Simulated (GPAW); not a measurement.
**Co: equation of state with r2SCAN**

The system is Co.

```
Co
1.0
     2.48736    0.00000    0.00000
    -1.24368    2.15412    0.00000
     0.00000    0.00000    4.06329
Co
2
Direct
  0.33333 0.66667 0.74014
  0.66667 0.33333 0.25986
```

- Program: GPAW 26.7.0
- Task: equation of state
- Functional: r2SCAN
- Potentials or basis: GPAW PAW data sets (gpaw-data 1.2.1)
- Cutoff: 600 eV
- Basis: pw
- k mesh: 10 × 10 × 5
- Occupations: fermi-dirac, width 0.05 eV
- Spin: collinear spin, ferromagnetic start
- Starting moments: [2.0, 2.0] μB

| Item | Value |
| --- | --- |
| Equilibrium volume | 10.81 Å³/atom (rough: see the caveat) |
| Bulk modulus at fixed shape and positions | 234 GPa (rough) |

Energy against volume, from the lowest point:
| volume (Å³/atom) | energy (meV/atom) |
| --- | --- |
| 10.233 | 24.29 |
| 10.450 | 8.85 |
| 10.668 | 0.89 |
| 10.886 | 0.00 |
| 11.103 | 5.35 |
| 11.321 | 16.02 |
| 11.539 | 31.62 |

Wall time 6.1 min on 4 MPI ranks on Intel(R) Xeon(R) Platinum 8259CL CPU @ 2.50GHz (Skylake/Cascade Lake), with other jobs on the host, peak memory 0.68 GiB a rank.

Caveat: the cell was scaled at fixed shape and fractional positions, which overstates the stiffness of a crystal with free parameters, most of all of layers and chains; the PAW data sets were made with another functional, which shifts forces and pressure a little.
